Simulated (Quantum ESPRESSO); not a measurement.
## HfB in Quantum ESPRESSO: convergence with density cutoff

The system is HfB.

```xyz
2
Lattice="0.0000 2.3100 2.3100 2.3100 0.0000 2.3100 2.3100 2.3100 0.0000" Properties=species:S:1:pos:R:3 pbc="T T T"
Hf    2.3179    2.3115    2.3268
B    -0.0099   -0.0132    0.0122
```

The cell isn't the ideal one: atoms moved at random, drawn with an rms of 0.02 Å.

* Program: Quantum ESPRESSO 7.5
* Task: single point
* Functional: PBE
* Potentials or basis: SSSP 1.3 efficiency PBE
* Cutoff: 816 eV
* Density cutoff: 3265 eV
* k mesh: 8 × 8 × 8
* Occupations: cold, width 0.1 eV
* Spin: no spin polarisation

These are the settings of the first run; the series varies density cutoff, with any setting tied to it.

Hardware: 1 thread of Arm Neoverse V2, with other jobs on the host.

| density cutoff | energy less the tightest run, at zero smearing (meV/atom) | SCF cycles | CPU time (s) | peak memory (GiB) |
| --- | --- | --- | --- | --- |
| 240 Ry | 0.01 | 8 | 44 | 0.11 |
| 300 Ry | 0.00 | 8 | 43 | 0.12 |
| 360 Ry | 0.01 | 8 | 43 | 0.12 |
| 420 Ry | 0.00 | 8 | 43 | 0.13 |
| 480 Ry | 0.00 | 8 | 43 | 0.14 |
| 600 Ry | 0.00 | 8 | 43 | 0.16 |
| 720 Ry | 0.00 | 8 | 44 | 0.18 |
| 960 Ry | 0.00 | 8 | 45 | 0.27 |

Against the tightest run, the energy stays within 1 meV/atom from 240 Ry on. The tightest run that finished is the yardstick and may itself not be fully converged.

The run has no spin-orbit coupling, so splittings on Hf are missing.
